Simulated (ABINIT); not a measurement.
A run of ABINIT 10.8.3 (patched build) is set up as follows.

The input run.abi:

```
# Pseudopotentials
pp_dirpath "./"
pseudos "W.GGA_PBE-JTH.xml, Te.GGA_PBE-JTH.xml"

# Structure
structure "poscar:POSCAR"
natom 3

# Plane-wave basis
ecut 16.0
pawecutdg 32.0
pawxcdev 0

# k points
kptopt 1
ngkpt 9 9 2
nshiftk 1
shiftk 0.0 0.0 0.0

# Exchange and correlation
ixc 11

# Bands and occupations
nband 17
occopt 3
tsmear 0.05 eV

# SCF cycle
nstep 100
tolvrs 1.0e-9

# Output
iomode 3
prtwf 0
prtden 0
prteig 0
prtebands 0
```

POSCAR

```
Te2W
1.0
    3.5605951590      0.0000000000      0.0000000000
   -1.7802975795      3.0835658603      0.0000000000
    0.0000000000      0.0000000000     17.3823901800
W Te
1 2
Direct
    0.0000000000      0.0000000000      0.0000000000  W
    0.3333333333      0.6666666667      0.1031668700  Te
    0.3333333333      0.6666666667      0.8968331300  Te
```

Potentials or basis: JTH PAW PBE v2.0.

The run is started by

```console
$ abinit run.abi > log 2>&1
```

**Question.** What does it give for the largest force?

**Answer.** 0.411 eV/Å.

**Question.** What does it give for the band gap on the k mesh?

**Answer.** 1.02 eV, direct.

Forces in eV/Å, atoms in the order of the input:
```
W    0.000  0.000  0.000
Te   0.000  0.000  0.411
Te   0.000  0.000 -0.411
```

Caveat: spin-orbit coupling is left out, which moves the levels of the heavy elements. A hybrid or GW would open this gap; PBE tends to underestimate it.

Run time: the PBE single point behind this (3 atoms in its input) took 1.8 min of wall time on one thread of Arm Neoverse V2. The host was shared with other jobs.
